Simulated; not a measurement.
## GaP: energy along a strain

GaP, F-43m, a = 5.505 Å. The program: PBE, PAW, 420 eV, Γ-centred 8×8×8 mesh on 2 atoms, Gaussian smearing 0.05 eV; no spin polarisation. Cell vectors (Å): 0.000 2.753 2.753; 2.753 0.000 2.753; 2.753 2.753 0.000. The cell is strained by x per cent times the pattern (0 0 0 0 0 1) in the order xx yy zz yz xz xy (engineering shears), with fractional coordinates held. y is the free energy over the start, V0 = 20.854 Å³/atom. Symmetry makes y even in x. Points with a strain past 8.5 % were computed too (2) and aren't used here.

| x (%) | y (meV/atom) |
| --- | --- |
| -5.00 | 13.55 |
| 0.00 | 0.00 |
| 1.25 | ? |
| 2.50 | 3.38 |
| 3.75 | 7.61 |
| 6.25 | 21.20 |
| 7.50 | 30.58 |

Task: Fit y = c2 x² + c4 x⁴ to the other rows, get the stiffness along the pattern, and predict the missing energy.

Result: Least squares on the rows shown. y = 0.54056 x² + 5.5009×10⁻⁵ x⁴. The clamped-ion stiffness p·C·p = 2 × 5.406 eV × 160.2 / 20.854 Å³ = 83 GPa, which is C66 in these axes (C44 of the cubic crystal). At x = 1.25 the fit asked for gives 0.84 meV/atom. The run gave 0.84 meV/atom, the same to the digits shown.

Time and hardware: 9 of the runs behind this (PBE single point; inputs of 2 atoms) needed 2.5 to 11 s of wall time each (median 7.8 s), on one thread of Intel Xeon Platinum 8259CL (Skylake/Cascade Lake). The hosts were shared, and the program was a development build.
